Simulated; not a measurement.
KRb2ScF6 (from a published structure), relaxed with r2SCAN. It is cubic, Fm-3m (No. 225); conventional cell a = 9.020 Å, 18.35 Å³ an atom. Around K lie 6 F at 2.50 Å; around Rb lie 12 F at 3.20 Å; around Sc lie 6 F at 2.01 Å; around F lie 1 Sc at 2.01 Å and 1 K at 2.50 Å and 4 Rb at 3.20 Å.

```
CELL_PARAMETERS angstrom
0.00000 4.51019 4.51019
4.51019 0.00000 4.51019
4.51019 4.51019 0.00000
ATOMIC_POSITIONS crystal
K 0.50000 0.50000 0.50000
Rb 0.25000 0.25000 0.25000
Rb 0.75000 0.75000 0.75000
Sc 0.00000 0.00000 0.00000
F 0.77710 0.22290 0.22290
F 0.22290 0.77710 0.22290
F 0.22290 0.77710 0.77710
F 0.77710 0.22290 0.77710
F 0.22290 0.22290 0.77710
F 0.77710 0.77710 0.22290
```

4 runs of a plane-wave code on this cell differ in the functional (and in the settings that go with it). Levels are in eV from each run's valence top; v1 is the last filled band, c1 the first empty one.

Run A, mean stress +0.8 GPa (compression positive):

| point | v2 | v1 | c1 | c2 |
| --- | --- | --- | --- | --- |
| Γ | 0.00 | 0.00 | 9.45 | 10.61 |
| X | -0.24 | -0.01 | 10.67 | 10.79 |
| U | -0.20 | -0.05 | 10.71 | 10.77 |
| L | -0.12 | -0.09 | 10.73 | 10.73 |

Run B, mean stress +2.2 GPa (compression positive):

| point | v2 | v1 | c1 | c2 |
| --- | --- | --- | --- | --- |
| Γ | 0.00 | 0.00 | 6.64 | 7.33 |
| X | -0.24 | -0.01 | 7.37 | 7.48 |
| U | -0.20 | -0.05 | 7.41 | 7.47 |
| L | -0.12 | -0.09 | 7.43 | 7.43 |

Run C, mean stress +0.9 GPa (compression positive):

| point | v2 | v1 | c1 | c2 |
| --- | --- | --- | --- | --- |
| Γ | 0.00 | 0.00 | 8.68 | 9.81 |
| X | -0.24 | -0.01 | 9.87 | 9.99 |
| U | -0.20 | -0.05 | 9.91 | 9.97 |
| L | -0.11 | -0.09 | 9.93 | 9.93 |

Run D, mean stress 0.0 GPa (compression positive):

| point | v2 | v1 | c1 | c2 |
| --- | --- | --- | --- | --- |
| Γ | 0.00 | 0.00 | 7.44 | 8.01 |
| X | -0.23 | -0.01 | 8.05 | 8.16 |
| U | -0.19 | -0.05 | 8.08 | 8.14 |
| L | -0.11 | -0.09 | 8.11 | 8.11 |

Task: Match the runs to PBE, r2SCAN, HSE06, PBE0.

Result: A is PBE0, B is PBE, C is HSE06, D is r2SCAN. In order of the gap: PBE 6.64, r2SCAN 7.44, HSE06 8.68, PBE0 9.45 eV. The stress vanishes for r2SCAN, which relaxed the cell.

Spin-unpolarised calculation; the starting structure is a published one, and the numbers are computed.

The program warns that its thresholds are loose for a hybrid's stress.

The meshes of the hybrids are coarse, so their gaps aren't converged to the digits shown.

Wall times with 10 atoms in the input: PBE band structure, 6.3 s on 2 threads; r2SCAN single point, 7.4 s on 2 threads; PBE relaxation, 12 s on 2 threads; r2SCAN relaxation, 15 s on 2 threads; HSE06 single point, 1.7 min on one NVIDIA H100 GPU, with 2 threads; PBE0 single point, 1.8 min on one NVIDIA H100 GPU, with 2 threads. They ran on 2 threads of AMD EPYC 7R13 (Zen 3), plus one NVIDIA H100 GPU for 2 of the runs. This isn't a like-for-like benchmark. The hosts were shared, and the program was a development build.
